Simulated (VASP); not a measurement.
Runs of VASP 6.6.1 on ScF3. It takes space group Pm-3m (No. 221, cubic). Conventional cell: a = 4.012 Å, b = 4.012 Å, c = 4.012 Å, α = 90.00°, β = 90.00°, γ = 90.00°. Sc (site symmetry m-3m) has 6 F at 2.01 Å as nearest neighbours. F (site symmetry 4/mmm) has 2 Sc at 2.01 Å as nearest neighbours. 

```csv
task,level,cell,cutoff (eV),smearing,gap on the mesh (eV),pressure (GPa),relaxed volume (Å³/atom)
relaxation of cell and atoms,BLYP+D3(BJ),relaxed,600,fermi-dirac 0.05 eV,6.14,0.0,16.77
relaxation of cell and atoms,BLYP+D4,relaxed,600,fermi-dirac 0.05 eV,6.14,0.0,16.80
single point,PBE,as given,520,gaussian 0.028 eV,(a),(b),-
relaxation of cell and atoms,BLYP+D3,relaxed,600,fermi-dirac 0.05 eV,6.11,0.0,16.87
```

Alike in all rows: potentials or basis VASP PAW PBE potentials, release 64 (Sc_sv, F); no spin polarisation; k mesh 7 × 7 × 7.

Estimate the missing entries.

(a) 6.35; (b) 4.2.

Caveats: an odd mesh through Γ misses points on the zone boundary, where band edges often lie; the PAW data sets were made with another functional, which shifts forces and pressure a little (some runs).

Wall times with 4 atoms in the input: PBE single point, 21 s; BLYP+D4 cell relaxation, 67 s; BLYP+D3(BJ) cell relaxation, 68 s; BLYP+D3 cell relaxation, 70 s. They ran on one MPI rank of AMD EPYC 9R45 (Zen 5). Launch command: `mpirun -np 1 vasp_std > vasp.out`. Each time covers all that its run computed. The hosts were shared, so the times are rough.
